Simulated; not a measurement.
## BaSr₃Ti₄O₁₂: 137Ba NMR of the central transition

Cell: a computed structure from the Materials Project (it need not be an observed phase).

Space group P4/mmm (No. 123); a = 3.9684, c = 15.8764 Å.

```
site  Wyckoff  site symmetry       x       y       z
  Ba       1a          4/mmm  0.0000  0.0000  0.0000
 Sr2       2g            4mm  0.0000  0.0000  0.2509
 Sr3       1b          4/mmm  0.0000  0.0000  0.5000
 Ti5       2h            4mm  0.5000  0.5000  0.1282
 Ti6       2h            4mm  0.5000  0.5000  0.3754
  O9       4i           2mm.  0.0000  0.5000  0.1297
 O10       4i           2mm.  0.0000  0.5000  0.3752
 O13       1c          4/mmm  0.5000  0.5000  0.0000
 O14       2h            4mm  0.5000  0.5000  0.2514
 O15       1d          4/mmm  0.5000  0.5000  0.5000
```

One atom of each set is listed.

Level of theory: DFT, r2SCAN, plane waves and PAW (field gradients read without the response of the frozen cores, which leaves them typically 4 to 6 % off), scalar-relativistic, 500 eV cutoff, Γ-centred 6×6×2 k-points, Fermi–Dirac smearing 0.02 eV.

137Ba has I = 3/2 and Q = 236.0 mb (Pyykkö 2018); at 21.1 T its Larmor frequency is ν₀ = 100.5 MHz (from the bare nuclear moment; shielding lowers the observed one by a per cent or two). Only the quadrupole interaction is simulated: positions count from each site's isotropic chemical shift, and shift anisotropy, dipolar and J coupling are left out.

(1) Simulate the second-order pattern (static powder, Gaussian broadening 1 kHz) of site Ba (12 O at 2.81–2.86 Å).

## Answers

(1) The calculation gives C_Q = 6.33 MHz and η = 0.00, so ν_Q = 3.17 MHz and the centre of gravity lies at -99.2 ppm (-9.97 kHz).

| offset (kHz) | height |
| --- | --- |
| -36.63 | 0 |
| -35.12 | 0 |
| -33.62 | 66 |
| -32.11 | 100 |
| -30.60 | 59 |
| -29.10 | 48 |
| -27.59 | 41 |
| -26.09 | 36 |
| -24.58 | 34 |
| -23.08 | 31 |
| -21.57 | 30 |
| -20.07 | 28 |
| -18.56 | 28 |
| -17.05 | 26 |
| -15.55 | 26 |
| -14.04 | 25 |
| -12.54 | 25 |
| -11.03 | 24 |
| -9.53 | 24 |
| -8.02 | 24 |
| -6.52 | 23 |
| -5.01 | 24 |
| -3.50 | 23 |
| -2.00 | 23 |
| -0.49 | 23 |
| 1.01 | 18 |
| 2.52 | 19 |
| 4.02 | 19 |
| 5.53 | 20 |
| 7.03 | 21 |
| 8.54 | 22 |
| 10.05 | 23 |
| 11.55 | 26 |
| 13.06 | 29 |
| 14.56 | 33 |
| 16.07 | 42 |
| 17.57 | 71 |
| 19.08 | 47 |
| 20.58 | 0 |
| 22.09 | 0 |

An axis of threefold or higher order runs through Ba, so V_zz lies along it and η is zero.

At this cell the r2SCAN pressure is -5 GPa, so with r2SCAN the cell would shrink if it were relaxed. The entry's cell may itself be off. Without spin–orbit coupling (the program notes it for Ba) the gradients can shift by some per cent, and by up to a factor of two, as the program warns.

Hardware: 1 thread of Intel Xeon Platinum 8259CL CPU @ 2.50GHz (Skylake/Cascade Lake) (x86_64; 16 cores open to the job, memory cap 3.0 GiB, no GPU), a shared host with a load of 0.4 a core. Wall time 75 s, CPU time 75 s, peak memory 1.2 GiB.
